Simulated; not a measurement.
# Trial inputs on Tl

The reference input for the program (plane-wave DFT with PAW):

```yaml
crystal:
  lattice:
    - [3.4559983565, 0.0, 0.0]
    - [-1.7279991783, 2.9929823722, 0.0]
    - [0.0, 0.0, 5.525]
  atoms:
    - { symbol: Tl, position: [0.3333333333, 0.6666666667, 0.25] }
    - { symbol: Tl, position: [0.6666666667, 0.3333333333, 0.75] }
basis:
  ecutwfc: 420
kpoints:
  mp_grid: { grid: [6, 6, 4] }
hamiltonian:
  xc: pbe
scf:
  occupations: { method: gaussian, width: 0.1 }
output:
  forces: true
  stress: true
  eigenvalues: true
```

Command:

```bash
dft run input.yaml --threads 1 --pin off --max-ram 1331MiB --backend cpu --events-out ev --progress --plain --runs-dir out
```

The run converges in 6 SCF iterations on 21 irreducible k-points: pressure 3.11 GPa, no gap.

These settings were drawn at random to show what each does; none of the numbers is a converged property of the crystal. Each trial's input is given as a difference from the reference's; energies are extrapolated to zero smearing where there is one, and pressure is positive in compression. Charged cells sit in a uniform background, and their pressures hang on that convention.

Trial 1:

```diff
 crystal:
   atoms:
-    - { symbol: Tl, position: [0.3333333333, 0.6666666667, 0.25] }
+    - { symbol: Tl, position: [0.3333333333, 0.6666666667, 0.25], spin: -2.0 }
 basis:
-  ecutwfc: 420
+  ecutwfc: "19 Ry"
+  precision: f64
 kpoints:
-  mp_grid: { grid: [6, 6, 4] }
+  mp_grid: { kspacing: 0.5 }
 scf:
+  eigensolver: { kind: davidson }
+  self_checks: high
+  max_iter: 77
 output:
-  forces: true
-  stress: true
+  forces: false
+  stress: false
+  populations: true
+magnetization:
+  spin_polarized: true
```

How does this run end?

The run converges in 13 SCF iterations on 10 irreducible k-points: energy 472 meV per atom above the reference, no gap, cell moment 0.00 μB. It warns that the cutoff lies under the recommended one, 420 eV for these potentials; that the starting moments were lost.

Trial 2:

```diff
 basis:
-  ecutwfc: 420
+  ecutwfc: 380
 kpoints:
-  mp_grid: { grid: [6, 6, 4] }
+  mp_grid: { grid: [7, 2, 3] }
+magnetization:
+  spin_polarized: true
+  initial_magnetization: 2.0
+  spin_locking: { lock_magnetization: hard }
```

What does the program give?

The run converges in 7 SCF iterations on 16 irreducible k-points: energy 617 meV per atom above the reference, pressure 9.35 GPa, largest force 0.049 eV/Å, no gap, cell moment 2.00 μB. It warns that the cutoff lies under the recommended one, 420 eV for these potentials; that the SCF threshold is loose for the stress; that the mesh lowers the symmetry.

Trial 3:

```diff
 basis:
-  ecutwfc: 420
+  ecutwfc: 470
+  ecutrho_ratio: 3
```

What happens?

The run converges in 6 SCF iterations on 21 irreducible k-points: energy 1.13 meV per atom below the reference, pressure 3.11 GPa, no gap. It warns that the density cutoff lies under the recommended one.

Trial 4 (origin moved):

```diff
 crystal:
   atoms:
-    - { symbol: Tl, position: [0.3333333333, 0.6666666667, 0.25] }
-    - { symbol: Tl, position: [0.6666666667, 0.3333333333, 0.75] }
+    - { symbol: Tl, position: [1.2603333333, 1.3046666667, 0.55] }
+    - { symbol: Tl, position: [1.5936666667, 0.9713333333, 1.05] }
 basis:
-  ecutwfc: 420
+  ecutwfc: 260
 kpoints:
-  mp_grid: { grid: [6, 6, 4] }
+  mp_grid: { grid: [4, 5, 1] }
 scf:
-  occupations: { method: gaussian, width: 0.1 }
+  occupations: { method: fermi_dirac, width: 0.09 }
```

What happens?

The run converges in 7 SCF iterations on 11 irreducible k-points: energy 828 meV per atom above the reference, pressure 6.96 GPa, largest force 0.059 eV/Å. It warns that the cutoff lies under the recommended one, 420 eV for these potentials; that the mesh lowers the symmetry.

Trial 5:

```diff
 basis:
-  ecutwfc: 420
+  ecutwfc: "47 Ry"
 scf:
-  occupations: { method: gaussian, width: 0.1 }
+  occupations: { method: fermi_dirac, width: "3000 K" }
```

What happens?

The run converges in 6 SCF iterations on 21 irreducible k-points: energy 2.43 meV per atom below the reference, pressure 3.52 GPa, no gap.

Trial 6:

```diff
 basis:
-  ecutwfc: 420
+  ecutwfc: "27 Ry"
 kpoints:
-  mp_grid: { grid: [6, 6, 4] }
+  mp_grid: { grid: [4, 4, 1] }
 scf:
-  occupations: { method: gaussian, width: 0.1 }
+  occupations: { method: cold, width: 0.059 }
+  self_checks: high
```

What happens?

The run converges in 8 SCF iterations on 4 irreducible k-points: energy 490 meV per atom above the reference, pressure 8.98 GPa, gap on the sampled k-points 0.34 eV (the reference is a metal, so it comes from the sampling or the changed settings), smearing narrowed by the program to 0.0416 eV. It warns that the cutoff lies under the recommended one, 420 eV for these potentials.

Trial 7:

```diff
 basis:
-  ecutwfc: 420
+  ecutwfc: 260
 hamiltonian:
+  dispersion: d4
```

What happens?

The run converges in 7 SCF iterations on 21 irreducible k-points: pressure 0.94 GPa, no gap. It warns that the cutoff lies under the recommended one, 420 eV for these potentials.

Trial 8 (strained):

```diff
 crystal:
   lattice:
-    - [3.4559983565, 0.0, 0.0]
-    - [-1.7279991783, 2.9929823722, 0.0]
-    - [0.0, 0.0, 5.525]
+    - [3.6595814732, 0.1125960764, 0.0565983115]
+    - [-1.7322796741, 3.0033741115, 0.0483749792]
+    - [0.0904820081, 0.1415392886, 5.3857733618]
 kpoints:
-  mp_grid: { grid: [6, 6, 4] }
+  mp_grid: { grid: [3, 3, 2] }
+  band_path: { path: [[0, 0, 0], [0.5, 0, 0], [0.5, 0.5, 0.5]], npoints: 4 }
 scf:
-  occupations: { method: gaussian, width: 0.1 }
+  occupations: { method: fermi_dirac, width: 0.31 }
+  max_iter: 20
 output:
+  polarization: {}
```

What happens?

The program refuses the input:

```text
Error: output.polarization with scf.occupations: <smearing|tetrahedron|explicit> — the Berry phase is that of a manifold of filled bands, the same in number at every k-point — a smearing, tetrahedron or explicit fill defines no such manifold; use scf.occupations.method: fixed on an insulating deck
```

Next try, with these keys changed back:

```diff
 scf:
-  occupations: { method: fermi_dirac, width: 0.31 }
+  occupations: { method: gaussian, width: 0.1 }
```

The message stays the same; the change is kept.

Trial 9:

```diff
 basis:
-  ecutwfc: 420
+  ecutwfc: 180
 kpoints:
-  mp_grid: { grid: [6, 6, 4] }
+  mp_grid: { grid: [3, 3, 1] }
 scf:
-  occupations: { method: gaussian, width: 0.1 }
+  occupations: { method: tetrahedron }
+  max_iter: 80
+  convergence: { dr2_threshold: "1e-9 eV" }
```

What does the program give?

The run converges in 8 SCF iterations on 3 irreducible k-points: energy 10.04 eV per atom above the reference, pressure 7.09 GPa (unreliable at so low a cutoff), gap on the sampled k-points 0.09 eV (the reference is a metal, so it comes from the sampling or the changed settings). It warns that the printed bands weren't solved further after the SCF; that the cutoff lies under the recommended one, 420 eV for these potentials; that the SCF threshold is loose for the stress; that forces and stress under tetrahedra may miss the energy's slope.

Trial 10:

```diff
+total_charge: 29
 hamiltonian:
-  xc: pbe
+  xc: pbesol
 scf:
+  max_iter: 4
```

What happens?

The program refuses the input:

```text
Error: inconsistent input (total_charge): 29 leaves -3.000 electrons of the 26 valence electrons — a charged cell must keep at least one electron
```

Next try, with these keys changed back:

```diff
-total_charge: 29
```

The run stops unconverged after 4 SCF iterations:

```text
Error: did not converge after 4 iterations: dr2 = 2.91e-6 (threshold 1.00e-7), under the density mixer `msr1`, which `scf.mixing.algorithm: auto` chose by the deck's other keys (type `scf.mixing.algorithm: msr1` to keep it); raise `scf.max_iter`, which need not help a stalled SCF …
```

Next try, with these keys changed back:

```diff
 scf:
-  max_iter: 4
+  max_iter: 79
```

The run converges in 6 SCF iterations on 21 irreducible k-points: pressure -0.09 GPa, no gap.

Trial 11:

```diff
 hamiltonian:
+  dispersion: d2
 scf:
+  n_extra_bands: 12
+  max_iter: 68
```

What happens?

The program refuses the input:

```text
Error: YAML parse error: error: line 15 column 15: hamiltonian.dispersion: `d2` is not `none`, `rvv10`, `d3bj`, `d3bjatm`, `d4` or a map `{method: …, s8: …, a1: …, a2_bohr: …}` (numbers without units, a2 in bohr) or `{method: …, functional: …}`
```

Next try, with these keys changed back:

```diff
 hamiltonian:
-  dispersion: d2
```

The run converges in 6 SCF iterations on 21 irreducible k-points: the reference's energy to 0.01 meV per atom, pressure 3.11 GPa, no gap.

Trial 12:

```diff
 basis:
-  ecutwfc: 420
+  ecutrho_ratio: 12
 kpoints:
-  mp_grid: { grid: [6, 6, 4] }
+  mp_grid: { grid: [7, 3, 1] }
 hamiltonian:
-  xc: pbe
+  xc: pbesol
 scf:
+  max_iter: 80
+  convergence: { dr2_threshold: "1e-10 eV" }
```

What does the program give?

The run converges in 8 SCF iterations on 11 irreducible k-points: pressure 2.92 GPa, largest force 0.110 eV/Å. It warns that the mesh lowers the symmetry.

Timing: 13 of the runs behind this (inputs of 2 atoms; 1 unconverged or failed) lasted 1.1 to 6.5 s of wall time each (median 3.5 s), on one thread (processor not recorded). Among them: PBE+D4 single point, 2.8 s; PBE single point (9 runs), 1.1 to 6.5 s each; PBEsol single point (2 runs), 3.3 to 3.9 s each. The times give a sense of scale, and aren't a controlled comparison. The program was a development build.
